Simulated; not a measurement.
From HfSi to ZrSi

All numbers below come from DFT PBE, scalar-relativistic, plane waves, PAW. Settings: cutoff 420 eV, Γ-centred meshes spaced at most about 0.3 Å⁻¹, and about 0.25 Å⁻¹ or finer for metals (2π included), Gaussian smearing. No spin polarisation.

Energies over the elements count from the elements' standard structures at the same level, with no fitted energy shifts.

HfSi in the FeB type (Pnma (No. 62); COD) has a = 6.897 Å, b = 3.795 Å, c = 5.248 Å, 17.17 Å³/atom, shortest distance 2.47 Å (Si–Si), formation energy -0.81 eV/atom, no gap on its mesh:

```cif
data_structure
_symmetry_space_group_name_H-M 'Pnma'
_symmetry_Int_Tables_number 62
_cell_length_a 6.8967
_cell_length_b 3.7949
_cell_length_c 5.2481
_cell_angle_alpha 90.000
_cell_angle_beta 90.000
_cell_angle_gamma 90.000
_cell_volume 137.35
loop_
_atom_site_label
_atom_site_type_symbol
_atom_site_symmetry_multiplicity
_atom_site_Wyckoff_symbol
_atom_site_fract_x
_atom_site_fract_y
_atom_site_fract_z
_atom_site_occupancy
Hf1 Hf 4 c 0.67572 0.25000 0.37356 1
Si1 Si 4 c 0.54312 0.25000 0.85989 1
```

Q: The element Zr takes the place of Hf, and the cell is relaxed in the same type. What changes?

A: ZrSi (COD) has a = 7.015 Å, b = 3.804 Å, c = 5.321 Å, 17.75 Å³/atom, shortest distance 2.48 Å (Si–Si), formation energy -0.95 eV/atom, no gap on its mesh. The volume per atom changes by +3.4 % and the formation energy by -0.13 eV/atom (from unrounded values). The covalent radius goes from 1.75 Å (Hf) to 1.75 Å (Zr), a change of +0.00 Å, and the nearest contact of that site goes from 2.71 Å (Hf–Si) to 2.74 Å (Zr–Si); the electronegativity goes from 1.30 to 1.33.

```cif
data_structure
_symmetry_space_group_name_H-M 'Pnma'
_symmetry_Int_Tables_number 62
_cell_length_a 7.0155
_cell_length_b 3.8044
_cell_length_c 5.3212
_cell_angle_alpha 90.000
_cell_angle_beta 90.000
_cell_angle_gamma 90.000
_cell_volume 142.02
loop_
_atom_site_label
_atom_site_type_symbol
_atom_site_symmetry_multiplicity
_atom_site_Wyckoff_symbol
_atom_site_fract_x
_atom_site_fract_y
_atom_site_fract_z
_atom_site_occupancy
Zr1 Zr 4 c 0.17614 0.25000 0.12557 1
Si1 Si 4 c 0.04264 0.25000 0.63827 1
```

These runs have no spin–orbit coupling, which can matter for Hf. A negative formation energy doesn't yet make a cell stable against other compositions.

Replacing Hf with Zr expands the cell slightly and makes formation from the elements more exothermic. The expansion fits the lanthanide contraction: the filled 4f shell screens the nuclear charge poorly, leaving Hf marginally smaller than its lighter group neighbour, a difference that the equal tabulated covalent radii miss. It is also anisotropic. The a and c axes lengthen clearly while b hardly changes, which suggests that the zigzag silicon chains along b, although their Si–Si contacts are stretched, help to hold that direction.

The energy trend does not follow from electronegativity, since Zr is listed as slightly more electronegative and should, on that basis, give up charge to silicon less readily. More probably it reflects a different balance between metal d–Si p bonding in the silicide and d–d bonding in the elemental metal. The more negative formation energy of ZrSi therefore does not show that its Zr–Si bonds are stronger than the Hf–Si bonds, because the cohesion of each parent metal also enters the difference.
